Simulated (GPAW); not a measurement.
# Nb (Im-3m) in GPAW: notebook

The runs below take Nb through relaxation of cell and atoms, with PBEsol.

Everything below comes from runs of GPAW 26.7.0. Logs are shortened: lines on timing, memory, paths and dates and some standing lists are left out, and cuts for length are marked. The log counts tension as positive stress, the text compression.

## (1) The structure

It takes space group Im-3m (No. 229, cubic). Conventional cell: a = 3.328 Å, b = 3.328 Å, c = 3.328 Å, α = 90.00°, β = 90.00°, γ = 90.00°. Nb (site symmetry m-3m) has 8 Nb at 2.88 Å as nearest neighbours.

## (2) Relaxation of cell and atoms, PBEsol, target pressure 5 GPa, at which the enthalpy is minimised

The input, run.py:

```python
from ase import Atoms
from ase.filters import FrechetCellFilter
from ase.io import write
from ase.optimize import BFGS
from ase.units import GPa
from gpaw import GPAW, PW, setup_paths

setup_paths.insert(0, '.')

atoms = Atoms(['Nb'],
              cell=[[-1.66395, 1.66395, 1.66395],
                    [1.66395, -1.66395, 1.66395],
                    [1.66395, 1.66395, -1.66395]],
              scaled_positions=[[0.0, 0.0, 0.0]],
              pbc=True)

calc = GPAW(mode=PW(600),
            xc='PBEsol',
            kpts={'size': (11, 11, 11), 'gamma': True},
            occupations={'name': 'fermi-dirac', 'width': 0.05},
            nbands=15,
            convergence={'density': 1e-05, 'forces': 0.0001},
            maxiter=150,
            txt='gpaw.txt')
atoms.calc = calc
opt = BFGS(FrechetCellFilter(atoms, scalar_pressure=5 * GPa), trajectory='relax.traj', logfile='-')
done = opt.run(fmax=0.02, steps=60)
calc.write('gs.gpw')
write('result.traj', atoms)
print('Converged:', done)
print('Cell:', atoms.cell.cellpar().round(4))
print('Volume:', round(atoms.get_volume(), 4))
print(atoms.get_scaled_positions().round(5))
```

Potentials or basis: PAW data sets generated in the run's folder for this functional, pw.

Launch:

```
$ gpaw-setup -f PBEsol Nb
$ OMP_NUM_THREADS=1 python run.py
```

gpaw.txt:

```text
__  _  _
 | _ |_)|_||  |
 |__||  | ||/\| - 26.7.0

Input parameters:
  mode=PW(ecut=600.0),
  convergence={'density': 1e-05, 'forces': 0.0001},
  kpts=MonkhorstPack(size=(11, 11, 11), gamma=True),
  maxiter=150,
  nbands=15,
  occupations=Occupations(name='fermi-dirac', width=0.05),
  xc=XC(name='PBEsol')

Diagonalizing LCAO Hamiltonian
Converting LCAO to pw mode

       Nb

Atoms  # Å, Bohr magnetons
|   | symbol |        x |        y |        z |    initial magnetic moments |
|---|--------|----------|----------|----------|-----------------------------|
| 0 |     Nb | 0.000000 | 0.000000 | 0.000000 | ( 0.0000,  0.0000,  0.0000) |

Unit cell  # Å
| periodic |         x |         y |         z |  lengths |     angles |
|----------|-----------|-----------|-----------|----------|------------|
|      yes | -1.663950 |  1.663950 |  1.663950 | 2.882046 | 109.471221 |
|      yes |  1.663950 | -1.663950 |  1.663950 | 2.882046 | 109.471221 |
|      yes |  1.663950 |  1.663950 | -1.663950 | 2.882046 | 109.471221 |

Number of symmetries: 48
Symmetry operations  # r_c * U_cc + t_c -> r_c
|    | kind |            matrix            |
|----|------|------------------------------|
|  0 |  σ   |  1, 1, 1,  0, 0,-1,  0,-1, 0 |
|  1 |  C4  |  1, 1, 1,  0, 0,-1, -1, 0, 0 |
|  2 |  C2  |  1, 1, 1,  0,-1, 0,  0, 0,-1 |
|  3 |  S6  |  1, 1, 1,  0,-1, 0, -1, 0, 0 |
|  4 |  S6  |  1, 1, 1, -1, 0, 0,  0, 0,-1 |
|  5 |  C4  |  1, 1, 1, -1, 0, 0,  0,-1, 0 |
|  6 |  E   |  1, 0, 0,  0, 1, 0,  0, 0, 1 |
|  7 |  σ   |  1, 0, 0,  0, 1, 0, -1,-1,-1 |
|  8 |  σ   |  1, 0, 0,  0, 0, 1,  0, 1, 0 |
[... 149 lines left out ...]
SCF iterations
|iter     | |      energy | eigst |  dens |force |
|---------|-|-------------|-------|-------|------|
|iter:   1| |  -11.731568 | +0.01 |       |      |
|iter:   2| |  -11.615533 | -2.63 | -1.01 |      |
|iter:   3| |  -11.052747 | -1.51 | -1.04 |      |
|iter:   4| |  -11.050351 | -3.22 | -1.81 |      |
|iter:   5| |  -11.050367c| -4.23 | -2.16 |      |
|iter:   6| |  -11.050365c| -6.36 | -3.53 |      |
|iter:   7| |  -11.050367c| -7.60c| -3.99 |      |
|iter:   8| |  -11.050367c| -8.50c| -5.11c|      |
|iter:   9| |  -11.050367c| -9.29c| -5.58c|-24.51c|

Converged in 9 steps
Energy contributions relative to reference atoms: (reference = -103848.611998)

Energy contributions:
  Kinetic:          -4.328359
  Coulomb:          -0.705822
  Zero:             -0.046658
  External:          0.000000
  Xc:               -5.962270
  Entropy:          -0.014514
  Spinorbit:         0.000000
  ----------------------------
  Free energy:     -11.057624
  Extrapolated:    -11.050367
[... 10 lines left out ...]
|          3 |       -18.840 |     2.000 |
|          4 |         5.006 |     2.000 |
|          5 |        11.259 |     0.001 |
|          6 |        11.259 |     0.001 |
|          7 |        11.259 |     0.001 |
|          8 |        14.076 |     0.000 |
|          9 |        14.076 |     0.000 |
|         10 |        25.245 |     0.000 |
|         11 |        25.245 |     0.000 |
|         12 |        25.245 |     0.000 |
|        ... |               |           |
|         14 |        35.511 |     0.000 |

No gap
No difference between direct/indirect transitions

Stress tensor  # eV/Ang^3
|        x |         y |         z |
|----------|-----------|-----------|
| 0.052728 |  0.000000 |  0.000000 |
| 0.000000 |  0.052728 | -0.000000 |
| 0.000000 | -0.000000 |  0.052728 |

Forces  # eV/Ang
|        x |        y |        z |
|----------|----------|----------|
| -0.00000 | -0.00000 | -0.00000 |  # Nb   0

Interpolating wave functions to new cell

       Nb

Atoms  # Å, Bohr magnetons
|   | symbol |         x |         y |         z |    initial magnetic moments |
|---|--------|-----------|-----------|-----------|-----------------------------|
| 0 |     Nb | -0.000000 | -0.000000 | -0.000000 | ( 0.0000,  0.0000,  0.0000) |

Unit cell  # Å
| periodic |         x |         y |         z |  lengths |     angles |
|----------|-----------|-----------|-----------|----------|------------|
|      yes | -1.627585 |  1.627585 |  1.627585 | 2.819060 | 109.471221 |
|      yes |  1.627585 | -1.627585 |  1.627585 | 2.819060 | 109.471221 |
|      yes |  1.627585 |  1.627585 | -1.627585 | 2.819060 | 109.471221 |

Number of symmetries: 48
Symmetry operations  # r_c * U_cc + t_c -> r_c
|    | kind |            matrix            |
|----|------|------------------------------|
|  0 |  σ   |  1, 1, 1,  0, 0,-1,  0,-1, 0 |
|  1 |  C4  |  1, 1, 1,  0, 0,-1, -1, 0, 0 |
|  2 |  C2  |  1, 1, 1,  0,-1, 0,  0, 0,-1 |
|  3 |  S6  |  1, 1, 1,  0,-1, 0, -1, 0, 0 |
|  4 |  S6  |  1, 1, 1, -1, 0, 0,  0, 0,-1 |
|  5 |  C4  |  1, 1, 1, -1, 0, 0,  0,-1, 0 |
|  6 |  E   |  1, 0, 0,  0, 1, 0,  0, 0, 1 |
|  7 |  σ   |  1, 0, 0,  0, 1, 0, -1,-1,-1 |
|  8 |  σ   |  1, 0, 0,  0, 0, 1,  0, 1, 0 |
[... 149 lines left out ...]
SCF iterations
|iter     | |      energy | eigst |  dens |force |
|---------|-|-------------|-------|-------|------|
|iter:   1| |  -11.185885 | -0.44 |       |      |
|iter:   2| |  -11.162337 | -3.27 | -1.46 |      |
|iter:   3| |  -11.066110 | -2.40 | -1.51 |      |
|iter:   4| |  -11.070017 | -4.23 | -2.41 |      |
|iter:   5| |  -11.071835c| -5.21 | -2.64 |      |
|iter:   6| |  -11.071835c| -7.42c| -3.93 |      |
|iter:   7| |  -11.071835c| -8.22c| -4.37 |      |
|iter:   8| |  -11.071835c| -9.44c| -5.86c|      |
|iter:   9| |  -11.071835c|-10.16c| -6.21c|-25.44c|

Converged in 9 steps
Energy contributions relative to reference atoms: (reference = -103848.611998)

Energy contributions:
  Kinetic:           0.349792
  Coulomb:          -4.239005
  Zero:             -0.059906
  External:          0.000000
  Xc:               -7.114849
  Entropy:          -0.015735
  Spinorbit:         0.000000
  ----------------------------
  Free energy:     -11.079703
  Extrapolated:    -11.071835
[... 10 lines left out ...]
|          3 |       -17.658 |     2.000 |
|          4 |         5.841 |     2.000 |
|          5 |        12.188 |     0.001 |
|          6 |        12.188 |     0.001 |
|          7 |        12.188 |     0.001 |
|          8 |        15.224 |     0.000 |
|          9 |        15.224 |     0.000 |
|         10 |        26.398 |     0.000 |
|         11 |        26.398 |     0.000 |
|         12 |        26.398 |     0.000 |
|        ... |               |           |
|         14 |        37.461 |     0.000 |

No gap
No difference between direct/indirect transitions

Stress tensor  # eV/Ang^3
|         x |         y |         z |
|-----------|-----------|-----------|
| -0.017808 |  0.000000 |  0.000000 |
|  0.000000 | -0.017808 |  0.000000 |
|  0.000000 |  0.000000 | -0.017808 |

Forces  # eV/Ang
|       x |       y |       z |
|---------|---------|---------|
| 0.00000 | 0.00000 | 0.00000 |  # Nb   0

Interpolating wave functions to new cell

       Nb

Atoms  # Å, Bohr magnetons
|   | symbol |        x |        y |         z |    initial magnetic moments |
|---|--------|----------|----------|-----------|-----------------------------|
| 0 |     Nb | 0.000000 | 0.000000 | -0.000000 | ( 0.0000,  0.0000,  0.0000) |

Unit cell  # Å
| periodic |         x |         y |         z |  lengths |     angles |
|----------|-----------|-----------|-----------|----------|------------|
|      yes | -1.621281 |  1.621281 |  1.621281 | 2.808141 | 109.471221 |
|      yes |  1.621281 | -1.621281 |  1.621281 | 2.808141 | 109.471221 |
|      yes |  1.621281 |  1.621281 | -1.621281 | 2.808141 | 109.471221 |

Number of symmetries: 48
Symmetry operations  # r_c * U_cc + t_c -> r_c
|    | kind |            matrix            |
|----|------|------------------------------|
|  0 |  σ   |  1, 1, 1,  0, 0,-1,  0,-1, 0 |
|  1 |  C4  |  1, 1, 1,  0, 0,-1, -1, 0, 0 |
|  2 |  C2  |  1, 1, 1,  0,-1, 0,  0, 0,-1 |
|  3 |  S6  |  1, 1, 1,  0,-1, 0, -1, 0, 0 |
|  4 |  S6  |  1, 1, 1, -1, 0, 0,  0, 0,-1 |
|  5 |  C4  |  1, 1, 1, -1, 0, 0,  0,-1, 0 |
|  6 |  E   |  1, 0, 0,  0, 1, 0,  0, 0, 1 |
|  7 |  σ   |  1, 0, 0,  0, 1, 0, -1,-1,-1 |
|  8 |  σ   |  1, 0, 0,  0, 0, 1,  0, 1, 0 |
[... 149 lines left out ...]
SCF iterations
|iter     | |      energy | eigst |  dens |force |
|---------|-|-------------|-------|-------|------|
|iter:   1| |  -11.070165 | -1.91 |       |      |
|iter:   2| |  -11.069464 | -4.74 | -2.23 |      |
|iter:   3| |  -11.066642c| -3.96 | -2.27 |      |
|iter:   4| |  -11.066759c| -5.73 | -3.16 |      |
|iter:   5| |  -11.066813c| -6.73 | -3.40 |      |
|iter:   6| |  -11.066813c| -8.16c| -4.72 |      |
|iter:   7| |  -11.066813c| -8.63c| -5.15c|      |
|iter:   8| |  -11.066813c| -9.73c| -6.70c|-25.10c|

Converged in 8 steps
Energy contributions relative to reference atoms: (reference = -103848.611998)

Energy contributions:
  Kinetic:           1.196079
  Coulomb:          -4.865222
  Zero:             -0.062642
  External:          0.000000
  Xc:               -7.327141
  Entropy:          -0.015773
  Spinorbit:         0.000000
  ----------------------------
  Free energy:     -11.074699
  Extrapolated:    -11.066813
[... 10 lines left out ...]
|          3 |       -17.444 |     2.000 |
|          4 |         5.996 |     2.000 |
|          5 |        12.356 |     0.001 |
|          6 |        12.356 |     0.001 |
|          7 |        12.356 |     0.001 |
|          8 |        15.432 |     0.000 |
|          9 |        15.432 |     0.000 |
|         10 |        26.605 |     0.000 |
|         11 |        26.605 |     0.000 |
|         12 |        26.605 |     0.000 |
|        ... |               |           |
|         14 |        37.814 |     0.000 |

No gap
No difference between direct/indirect transitions

Stress tensor  # eV/Ang^3
|         x |         y |         z |
|-----------|-----------|-----------|
| -0.031662 |  0.000000 | -0.000000 |
|  0.000000 | -0.031662 |  0.000000 |
| -0.000000 |  0.000000 | -0.031662 |

Forces  # eV/Ang
|        x |       y |       z |
|----------|---------|---------|
| -0.00000 | 0.00000 | 0.00000 |  # Nb   0

# Writing to gs.gpw (mode='')
```

Run time: 41 s. Hardware: 1 thread of Intel Xeon Platinum 8375C at 2.90GHz (Ice Lake), shared host; peak memory 0.15 GiB.

Results:

* Free energy: -11.0747 eV
* Relaxed volume: 17.05 Å³/atom
* Relaxed cell: a = 2.808 Å, b = 2.808 Å, c = 2.808 Å, α = 109.47°, β = 109.47°, γ = 109.47°
* Space group after relaxing (to 0.05 Å): Im-3m (No. 229)
* Energy change on relaxing (the enthalpy is what falls): -16.4 meV/atom
* Ionic steps: 3
* Pressure after relaxing: 5.1 GPa
* Band gap on the k mesh: none (metal or under the smearing width)

The path:
| step | energy change (eV) | largest force (eV/Å) | pressure (GPa) | volume (Å³) |
| --- | --- | --- | --- | --- |
| 1 | 0.0000 | 0.0000 | -8.45 | 18.43 |
| 2 | -0.0215 | 0.0000 | 2.85 | 17.25 |
| 3 | -0.0164 | 0.0000 | 5.07 | 17.05 |

Final structure:
```cif
data_structure
_symmetry_space_group_name_H-M 'P 1'
_symmetry_Int_Tables_number 1
_cell_length_a 2.8081
_cell_length_b 2.8081
_cell_length_c 2.8081
_cell_angle_alpha 109.471
_cell_angle_beta 109.471
_cell_angle_gamma 109.471
_cell_volume 17.05
loop_
_atom_site_label
_atom_site_type_symbol
_atom_site_fract_x
_atom_site_fract_y
_atom_site_fract_z
_atom_site_occupancy
Nb1 Nb 0.00000 0.00000 0.00000 1
```

Levels at points of the mesh, in eV from the Fermi level:
```csv
k point,band 3,band 4,band 5,band 6,band 7,band 8,band 9,band 10
"(0.00, 0.00, 0.00)",-29.41,-29.41,-5.97,0.39,0.39,0.39,3.46,3.46
```

Caveat: the real-space grid changes only in steps as the cell moves.

[end of part 1 of 2]
